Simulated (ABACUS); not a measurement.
# TiSe (P6_3/mmc) in ABACUS: reference runs

How does TiSe come out in PBE? The cell is run as given and disturbed.

All numbers are computed with ABACUS 3.10.1; they aren't measurements. Logs are shortened: lines on timing, memory, paths and dates and some standing lists are left out, and cuts for length are marked.

### Step 1. Starting point

Symmetry: P6_3/mmc, No. 194, hexagonal system. The conventional cell has a = 3.559 Å, b = 3.559 Å, c = 6.220 Å, α = 90.00°, β = 90.00°, γ = 120.00°. Around Se (site symmetry -6m2) lie 6 Ti at 2.58 Å. Ti (site symmetry -3m) is surrounded by 6 Se at 2.58 Å.

### Step 2. Single point, PBE

INPUT reads:

```
INPUT_PARAMETERS
suffix              TiSe
calculation         scf
basis_type          pw
pseudo_dir          ./
symmetry            1
dft_functional      pbe
ecutwfc             87
pseudo_rcut         10
nspin               1
nbands              34
ks_solver           dav
smearing_method     fd
smearing_sigma      0.00367493
scf_thr             1e-08
scf_nmax            100
mixing_type         broyden
mixing_beta         0.7
cal_force           1
cal_stress          1
out_chg             1
out_pot             2
out_elf             1
```

STRU reads:

```
ATOMIC_SPECIES
Se 78.9710 Se.upf
Ti 47.8670 Ti.upf

LATTICE_CONSTANT
1.8897261246

LATTICE_VECTORS
3.5590000000 0.0000000000 0.0000000000
-1.7795000000 3.0821844121 0.0000000000
0.0000000000 0.0000000000 6.2200000000

ATOMIC_POSITIONS
Direct

Se
0.0
2
0.6666666667 0.3333333333 0.7500000000 1 1 1
0.3333333333 0.6666666667 0.2500000000 1 1 1

Ti
0.0
2
0.0000000000 0.0000000000 0.5000000000 1 1 1
0.0000000000 0.0000000000 0.0000000000 1 1 1
```

KPT reads:

```
K_POINTS
0
Gamma
9 9 5 0 0 0
```

Potentials or basis: PseudoDojo NC SR 0.4.1 PBE standard, plane waves.

On the command line:

```
$ OMP_NUM_THREADS=1 mpirun -np 4 abacus > log
```

running log:

```text
ABACUS v3.10.1

               Atomic-orbital Based Ab-initio Computation at UStc

 ------------------------------------------------------------------------------------

 READING GENERAL INFORMATION
                           global_out_dir = OUT.TiSe/
                           global_in_card = INPUT
                               pseudo_dir = ./
                              orbital_dir =
                                    DSIZE = 4
                                    GSIZE = 1

 READING UNITCELL INFORMATION
                                    ntype = 2
                  lattice constant (Bohr) = 1.88973
              lattice constant (Angstrom) = 1

 READING ATOM TYPE 1
                               atom label = Se
                      L=0, number of zeta = 1
                      L=1, number of zeta = 1
                      L=2, number of zeta = 1
             number of atom for this type = 2

 READING ATOM TYPE 2
                               atom label = Ti
                      L=0, number of zeta = 1
                      L=1, number of zeta = 1
                      L=2, number of zeta = 1
             number of atom for this type = 2

                        TOTAL ATOM NUMBER = 4
DIRECT COORDINATES
    atom                   x                   y                   z     mag                  vx                  vy                  vz
taud_Se1            0.6666666667        0.3333333333        0.7500000000  0.0000        0.0000000000        0.0000000000        0.0000000000
taud_Se2            0.3333333333        0.6666666667        0.2500000000  0.0000        0.0000000000        0.0000000000        0.0000000000
taud_Ti1            0.0000000000        0.0000000000        0.5000000000  0.0000        0.0000000000        0.0000000000        0.0000000000
taud_Ti2            0.0000000000        0.0000000000        0.0000000000  0.0000        0.0000000000        0.0000000000        0.0000000000

                          Volume (Bohr^3) = 460.441
                             Volume (A^3) = 68.2302

 Lattice vectors: (Cartesian coordinate: in unit of a_0)
               +3.559                  +0                  +0
              -1.7795            +3.08218                  +0
                   +0                  +0               +6.22
 Reciprocal vectors: (Cartesian coordinate: in unit of 2 pi/a_0)
            +0.280978           +0.162223                  -0
                   -0           +0.324445                  -0
                   +0                  -0           +0.160772
 The esolver type has been set to : ksdft_pw

                PAO radial cut off (Bohr) = 10

 Read in pseudopotential file is Se.upf
                     pseudopotential type = NC
          exchange-correlation functional = PBE
                 nonlocal core correction = 1
                        valence electrons = 16
                                     lmax = 2
                           number of zeta = 3
                     number of projectors = 6
                           L of projector = 0
                           L of projector = 0
                           L of projector = 1
                           L of projector = 1
                           L of projector = 2
                           L of projector = 2
                PAO radial cut off (Bohr) = 10

 Read in pseudopotential file is Ti.upf
                     pseudopotential type = NC
          exchange-correlation functional = PBE
                 nonlocal core correction = 1
                        valence electrons = 12
                                     lmax = 2
                           number of zeta = 4
                     number of projectors = 6
                           L of projector = 0
                           L of projector = 0
                           L of projector = 1
                           L of projector = 1
                           L of projector = 2
                           L of projector = 2
     initial pseudo atomic orbital number = 38

 SETUP THE ELECTRONS NUMBER
            electron number of element Se = 16
      total electron number of element Se = 32
            electron number of element Ti = 12
      total electron number of element Ti = 24
            AUTOSET number of electrons:  = 56
                           occupied bands = 28
                                   NBANDS = 34
                                   NLOCAL = 36

%%%%%%%%%%%%%%%%%%%%%%%%%%%%%%%%%%%%%%%%%%%%%%%%%%%%%%%%%%%%%%%%%%%%%%%%%%%%%%%%%%%%%%%%%%%%%%%%%%%%%%%%%%
 Warning: the number of valence electrons in pseudopotential > 6 for Se: [Ar] 3d10 4s2 4p4
 Warning: the number of valence electrons in pseudopotential > 4 for Ti: [Ar] 3d2 4s2
 Pseudopotentials with additional electrons can yield (more) accurate outcomes, but may be less efficient.
 If you're confident that your chosen pseudopotential is appropriate, you can safely ignore this warning.
%%%%%%%%%%%%%%%%%%%%%%%%%%%%%%%%%%%%%%%%%%%%%%%%%%%%%%%%%%%%%%%%%%%%%%%%%%%%%%%%%%%%%%%%%%%%%%%%%%%%%%%%%%

 SETUP THE PLANE WAVE BASIS
 energy cutoff for charge/potential (unit:Ry) = 348
            fft grid for charge/potential = [ 40, 40, 72 ]
                        fft grid division = [ 1, 1, 1 ]
[... 86 lines left out ...]
                                    ibrav = 4
                       right hand lattice = 1
                        ROTATION MATRICES = 24
                               nkstot_ibz = 36
K-POINTS REDUCTION ACCORDING TO SYMMETRY
     IBZ    DIRECT_X    DIRECT_Y    DIRECT_Z  WEIGHT  ibz2bz
       1  0.00000000  0.00000000  0.00000000  0.0025       0
       2 -0.11111111  0.11111111  0.00000000  0.0148       1
       3 -0.22222222  0.22222222  0.00000000  0.0148       2
       4 -0.33333333  0.33333333  0.00000000  0.0148       3
       5 -0.44444444  0.44444444  0.00000000  0.0148       4
       6 -0.11111111  0.22222222  0.00000000  0.0148      10
[... 22 lines left out ...]
      29 -0.44444444  0.44444444  0.40000000  0.0296     166
      30 -0.11111111  0.22222222  0.40000000  0.0296     172
[... 6 further k points ...]

                               nkstot now = 36
[... K-POINTS DIRECT COORDINATES: 36 rows ...]

           k-point number in this process = 36
       minimum distributed K point number = 36
[... stars of the k points ...]

[... K-POINTS CARTESIAN COORDINATES: 36 rows ...]

[... K-POINTS DIRECT COORDINATES: 36 rows ...]

 SETUP PLANE WAVES FOR WAVE FUNCTIONS
     energy cutoff for wavefunc (unit:Ry) = 87
              fft grid for wave functions = [ 40, 40, 72 ]
                    number of plane waves = 8163
                         number of sticks = 313

 PARALLEL PW FOR WAVE FUNCTIONS
     PROC   COLUMNS(POT)             PW
        1             79           2047
        2             78           2038
        3             78           2038
        4             78           2040
 --------------- sum -------------------
        4            313           8163

 SETUP NONLOCAL PSEUDOPOTENTIALS IN PLANE WAVE BASIS
 Se non-local projectors:
 projector 1 L=0
 projector 2 L=0
 projector 3 L=1
 projector 4 L=1
 projector 5 L=2
 projector 6 L=2
 Ti non-local projectors:
 projector 1 L=0
 projector 2 L=0
 projector 3 L=1
 projector 4 L=1
 projector 5 L=2
 projector 6 L=2
      TOTAL NUMBER OF NONLOCAL PROJECTORS = 72

 Init Non-Local PseudoPotential table :
 Init Non-Local-Pseudopotential done.

                                     npwx = 1615

 Make real space PAO into reciprocal space.
       max mesh points in Pseudopotential = 1001
     dq(describe PAO in reciprocal space) = 0.01
                                    max q = 1124

 number of pseudo atomic orbitals for Se is 3
WARNING: norm of atomic wavefunction # 3 of atomic type Se is 0.999991, renormalized

 number of pseudo atomic orbitals for Ti is 4
WARNING: norm of atomic wavefunction # 3 of atomic type Ti is 0.999984, renormalized
WARNING: norm of atomic wavefunction # 4 of atomic type Ti is 0.999619, renormalized

 -------------------------------------------
 SELF-CONSISTENT
 -------------------------------------------
                                 init_chg = atomic

 PW ALGORITHM --------------- ION=   1  ELEC=   1--------------------------------
 Notice: Threshold on eigenvalues was too large.
 hsover_error=0.56 > DRHO=0.0319709
 Origin diag ethr = 0.01
 New diag ethr = 5.70909e-05

 Density error is 0.0316897937764
                          Error Threshold = 5.70909376267e-05
----------------------------------------------------------
     Energy           Rydberg                 eV
----------------------------------------------------------
 E_KohnSham     -722.6666049618      -9832.3835817961
 E_Harris       -723.5813883955      -9844.8298489304
 E_Fermi        1.1204265654         15.2441854803
----------------------------------------------------------
[... 63 lines left out ...]
 Density error is 2.60784941993e-09
                          Error Threshold = 1.15880909159e-09
----------------------------------------------------------
     Energy           Rydberg                 eV
----------------------------------------------------------
 E_KohnSham     -722.6707649265      -9832.4401810194
 E_KS(sigma->0) -722.6695028517      -9832.4230096107
 E_Harris       -722.6704409719      -9832.4357733910
 E_band         -65.1607968027       -886.5581227375
 E_one_elec     -299.4265640915      -4073.9074042070
 E_Hartree      170.9557350473       2325.9721024212
 E_xc           -132.2356306022      -1799.1580548135
 E_Ewald        -461.9617811304      -6285.3124816028
 E_entropy(-TS) -0.0025241496        -0.0343428173
 E_descf        0.0000000000         0.0000000000
 E_exx          0.0000000000         0.0000000000
 E_Fermi        1.1140206993         15.1570292007
----------------------------------------------------------

 charge density convergence is achieved
 final etot is -9832.440181 eV
 EFERMI = 15.157029201 eV
The vacuum level is 9.6479753849 eV

 STATE ENERGY(eV) AND OCCUPATIONS    NSPIN == 1
 1/36 kpoint (Cartesian) = 0.0000 0.0000 0.0000 (1569 pws)
       1       -42.2425     0.00493827
       2       -42.2220     0.00493827
       3       -33.8625     0.00493827
       4       -33.8625     0.00493827
       5       -33.8622     0.00493827
       6       -33.8622     0.00493827
[... 206 lines left out ...]
      33        16.9201    1.43947e-17
      34        17.4623    2.80866e-22

[... levels at 30 further k points ...]

------------------------------------------------------------------------------------------
 TOTAL-FORCE (eV/Angstrom)
------------------------------------------------------------------------------------------
                       Se1         0.0000000000         0.0000000000         0.0000000000
                       Se2         0.0000000000         0.0000000000         0.0000000000
                       Ti1         0.0000000000         0.0000000000         0.0000000000
                       Ti2         0.0000000000         0.0000000000         0.0000000000
------------------------------------------------------------------------------------------

----------------------------------------------------------------
 TOTAL-STRESS (KBAR)
----------------------------------------------------------------
        12.3601808564         0.0000000000        -0.0000000000
         0.0000000000        12.3601808562        -0.0000000000
        -0.0000000000        -0.0000000000       112.7048154166
----------------------------------------------------------------
 TOTAL-PRESSURE: 45.808392 KBAR

 --------------------------------------------
 !FINAL_ETOT_IS -9832.4401810193776328 eV
 --------------------------------------------
```

It took 30 s on 4 MPI ranks of Intel Xeon Platinum 8488C (Sapphire Rapids), shared host; peak memory 0.4 GiB.

Results:

```yaml
Free_energy: -9832.4402 eV
Pressure: 4.6 GPa
Band_gap_on_the_k_mesh: none (metal or under the smearing width)
```

Stress tensor (GPa, compression positive):
```
 1.24  0.00  0.00
 0.00  1.24  0.00
 0.00  0.00 11.27
```

Caveat: there are fewer bands than atomic start orbitals, so a level may be missed at k points of high symmetry.

### Step 3. Single point, PBE (atoms moved at random, drawn with an rms of 0.05 Å)

INPUT, as its differences from that of step 2:

```diff
@@ -20,4 +20,2 @@
 cal_stress          1
-out_chg             1
-out_pot             2
-out_elf             1
+kpar                4
```

STRU reads:

```
ATOMIC_SPECIES
Se 78.9710 Se.upf
Ti 47.8670 Ti.upf

LATTICE_CONSTANT
1.8897261246

LATTICE_VECTORS
3.5590000000 0.0000000000 0.0000000000
-1.7795000000 3.0821844121 0.0000000000
0.0000000000 0.0000000000 6.2200000000

ATOMIC_POSITIONS
Direct

Se
0.0
2
0.6565190000 0.3386410000 0.7469980000 1 1 1
0.3336700000 0.6599050000 0.2480840000 1 1 1

Ti
0.0
2
-0.0009850000 -0.0047120000 0.5036160000 1 1 1
-0.0126920000 0.0060950000 -0.0012750000 1 1 1
```

KPT is that of step 2.

Potentials or basis: PseudoDojo NC SR 0.4.1 PBE standard, plane waves.

On the command line:

```
$ OMP_NUM_THREADS=1 mpirun -np 4 abacus > log
```

Wall time 3 min (4 MPI ranks of Intel Xeon Platinum 8488C (Sapphire Rapids), shared host); peak memory 1.2 GiB.

It converged, with:

```
Free energy            : -9832.4097 eV
Pressure               : 4.8 GPa
Largest force          : 0.477 eV/Å
Band gap on the k mesh : none (metal or under the smearing width)
```

Forces on the atoms (eV/Å):
```
Se   0.228 -0.155  0.217
Se  -0.317  0.191  0.122
Ti  -0.255  0.147 -0.376
Ti   0.343 -0.183  0.037
```

Stress tensor (GPa, compression positive):
```
 0.82  0.99  0.10
 0.99  2.07 -0.06
 0.10 -0.06 11.50
```

Levels at points of the mesh, in eV from the Fermi level:
```tsv
k point	band 25	band 26	band 27	band 28	band 29	band 30	band 31	band 32
(0.00, 0.00, 0.00)	-1.87	-1.76	-1.67	-0.46	-0.45	-0.43	-0.42	1.17
```

Caveat: there are fewer bands than atomic start orbitals, so a level may be missed at k points of high symmetry.
